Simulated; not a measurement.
**Point defect: Si on a Ga site in GaAs**

The calculation used DFT PBEsol, scalar-relativistic, plane waves, PAW. (420 eV cutoff, 3×3×3 k-mesh, Gaussian smearing of 0.02 eV, collinear spin in charge 0 alone)

Host crystal, relaxed:

```
Ga As
1.0
     0.00000    2.82898    2.82898
     2.82898    0.00000    2.82898
     2.82898    2.82898    0.00000
Ga As
1 1
Direct
  0.00000 0.00000 0.00000
  0.75000 0.75000 0.75000
```

Supercell of 32 atoms, rows in host cell vectors: -1 -1 3; -1 -1 -1; 3 -1 -1. Atoms relax at the host's cell from a start displaced at random by 0.06 Å near the defect, so other minima may exist. The cell is small, so energies carry finite-size errors of tenths of an eV. The host's Kohn–Sham gap is 0.43 eV. Atoms are taken from and returned to the elements' standard states. Charged cells are corrected for image charges with the computed static dielectric tensor (mean 16.2) and aligned with the host's potential at far atoms (alignment terms reach 0.06 eV; the program doubts the alignment in some charges, where it is up to 0.06 eV). No band-filling term is added, and the Fermi level counts from the host's valence band top.

Starting moments were lost in some runs.

Defect: Si on a Ga site at (0.000, 0.000, 0.000) of the host cell.

What is the formation energy of the neutral defect?

1.35 eV.

Does the neutral defect carry a moment, and how do its surroundings relax?

It adds no moment. The nearest neighbours before are 4 As at 2.45 Å; after relaxation the atoms near the site are 4 As at 2.40 Å; the largest move is 0.05 Å.

Charges +1, 0 were computed. Which is stable where in the gap?

Among the charges computed the stable one is +1 at the valence band top and stays so across the gap. In charge 0 the extra carrier would gain by moving to a band edge of the host, so it isn't bound in the gap. In charge 0 the cell has partly filled bands: a level of the defect may be part filled, the carrier may sit in the host's bands, or levels may cross between the k points, so transitions that involve it are doubtful. Levels between neighbouring charges: (+1/0) 0.91 eV.

Cost: 3 runs of about 110 core-minutes in all, on Intel Xeon Processor @ 2.70GHz (shared hosts).